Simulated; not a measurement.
ZrRu, DFT, PBEsol, all-electron LAPW, scalar-relativistic, run on 1 thread of Intel(R) Xeon(R) 6975P-C (Granite Rapids) on a shared host.

The geometry is COD entry 1539013, unchecked; take it as a test cell.

Command: `dft run input.yaml --threads 1 --pin off --max-ram 3072MiB --backend cpu --events-out ev --progress --plain --runs-dir out`

```yaml
crystal:
  lattice:
    - [3.25, 0.0, 0.0]
    - [0.0, 3.25, 0.0]
    - [0.0, 0.0, 3.25]
  atoms:
    - { symbol: Zr, position: [0.5, 0.5, 0.5] }
    - { symbol: Ru, position: [0.0, 0.0, 0.0] }
kpoints:
  mp_grid: { grid: [13, 13, 13] }
  band_path:
    path:
      - [0.0, 0.0, 0.0]
      - [0.0, 0.5, 0.0]
      - [0.5, 0.5, 0.0]
      - [0.0, 0.0, 0.0]
      - [0.5, 0.5, 0.5]
      - [0.0, 0.5, 0.0]
      - [0.5, 0.5, 0.5]
      - [0.5, 0.5, 0.0]
    npoints: 14
scf:
  occupations: { method: fermi_dirac, width: 0.08 }
hamiltonian:
  xc: pbesol
  pseudopotentials: { kind: all_electron, lapw: { basis_error: 0.00025 } }
output:
  forces: true
  stress: true
  eigenvalues: true
  populations: true
  dos: { projected: true, de: 0.2, e_range: [-14, 8] }
```

Q: How large is the problem that the program sets up?

A: 84 irreducible k-points, 341 plane waves at Γ, 34 bands.

Q: About how long does it take, and how much memory does it use?

A: 30 s of wall time for 12 SCF iterations, with a peak of 0.54 GiB. Times on shared machines scatter by tens of per cent.

Q: And the same cell and mesh by PAW (frozen-core files), asked for forces, stress, eigenvalues, efg, populations, bader, dos, write_density, write_potential, elf and the same band path, on the same hardware?

A: 10 s, peak memory 0.48 GiB.

Q: And the same cell and mesh by all-electron PAW (datasets made for this crystal), asked for forces, stress, eigenvalues, efg and the same band path, on the same hardware?

A: 12 s, peak memory 0.59 GiB.
